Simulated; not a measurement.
## MoS2, one structure, two calculations

Cell: a COD entry, its atoms then relaxed with PBE in this cell.

```cif
data_structure
_symmetry_space_group_name_H-M 'P 1'
_symmetry_Int_Tables_number 1
_cell_length_a 6.3898
_cell_length_b 6.3898
_cell_length_c 6.3898
_cell_angle_alpha 28.660
_cell_angle_beta 28.660
_cell_angle_gamma 28.660
_cell_volume 53.05
loop_
_atom_site_label
_atom_site_type_symbol
_atom_site_fract_x
_atom_site_fract_y
_atom_site_fract_z
_atom_site_occupancy
Mo1 Mo 0.99999 0.99999 0.99999 1
S2 S 0.24830 0.24830 0.24830 1
S3 S 0.41841 0.41841 0.41841 1
```

Atom numbers follow the list; atoms alike are taken as one site, whose name carries the number of the first.

First run. Computed with an electronic-structure code: DFT, PBE, plane waves and PAW, scalar-relativistic, collinear spin, 420 eV cutoff, Γ-centred 16×16×16 k-points, Fermi–Dirac smearing 0.02 eV. Start moments as typed (μB): 2 on each Mo, none on the rest.

| site | atom | V_zz (10²¹ V/m²) | η |
| --- | --- | --- | --- |
| Mo | 1 | -7.41 | 0.00 |
| S2 | 2 | -5.32 | 0.00 |
| S3 | 3 | -5.14 | 0.00 |

Second run. The same atoms and settings, except that the functional is r2SCAN and the cutoff is 500 eV.

(1) What does the second run give?

Results:

(1) 

```tsv
site	atom	V_zz	η	change of V_zz
Mo	1	-7.50	0.00	-0.09
S2	2	-5.42	0.00	-0.10
S3	3	-5.23	0.00	-0.09
```

The largest change of V_zz is on S2, from -5.32 to -5.42. In per cent, |V_zz| changes by +1 on Mo, +2 on S (all sites that start above 0.5).

Without spin–orbit coupling (the program notes it for Mo) the gradients can shift by some per cent, and by up to a factor of two, as the program warns. The start moments die out, and the run ends without spin.
For the second run: The program didn't check the stability of this electronic state in full, so a lower one may lie near.

Timing: of two timed runs behind this (inputs of 3 atoms), the shorter needed 3.8 min of wall time and the longer 4.4 min, on one thread of Intel Xeon Platinum 8488C (Sapphire Rapids). Launch command: `dft run input.yaml --threads 1 --pin off --max-ram 3072MiB --backend cpu --events-out ev --progress --plain --runs-dir out`. The hosts were shared, so the times are rough. The program was a development build.
